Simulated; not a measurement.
Crystal: SnS.

```xyz
4
Lattice="2.0740 -5.7400 0.0000 2.0740 5.7400 0.0000 0.0000 0.0000 4.1770" Properties=species:S:1:pos:R:3 pbc="T T T"
Sn    2.0740    4.3624    3.1327
Sn    2.0740   -4.3624    1.0442
S     2.0740    1.7335    3.1327
S     2.0740   -1.7335    1.0442
```

Measurements of this composition are mostly on another form, of space group No. 62.

* Program: an electronic-structure code
* Task: relaxation of cell and atoms
* Functional: PBE0
* Potentials or basis: built-in PAW
* Cutoff: 420 eV (not typed: the program's choice for these potentials)
* k mesh: 4 × 4 × 4
* Occupations: fermi-dirac, width 0.05 eV
* Spin: no spin polarisation

At the start: volume 24.86 Å³/atom.

Question: Where does the relaxation end?

Answer: It ends after 7 steps and the volume is 24.70 Å³/atom (-0.6 %); space group Cmcm (No. 63, to 0.05 Å).

The path:
```csv
step,energy change (eV),largest force (eV/Å),volume (Å³)
1,0.0000,0.7310,99.45
2,-0.0281,0.5994,96.20
3,-0.1014,0.1246,98.75
4,-0.1055,0.0562,98.54
5,-0.1068,0.0044,98.72
6,-0.1068,0.0026,98.81
7,-0.1068,0.0023,98.81
```

Final structure:
```xyz
4
Lattice="2.0394 -5.9273 0.0000 2.0394 5.9273 0.0000 0.0000 0.0000 4.0869" Properties=species:S:1:pos:R:3 pbc="T T T"
Sn    2.0394    4.3976    3.0652
Sn    2.0394   -4.3976    1.0217
S     2.0394    1.8435    3.0652
S     2.0394   -1.8435    1.0217
```

Caveat: the plane-wave basis is chosen anew once the cell has moved, so the energies of steps on either side of that aren't comparable; the PAW data sets come from PBE, with cores solved anew for the run's functional, which leaves a small shift of forces and pressure.

The PBE0 cell relaxation behind this (4 atoms in its input) took 3.7 min of wall time on 2 threads of Arm Neoverse V2, with a peak memory of 1.8 GiB. Launch command: `dft run input.yaml --threads 2 --pin off --max-ram 5632MiB --backend cpu --events-out ev --progress --plain --runs-dir out`. The host was shared with other jobs. The program was a development build.
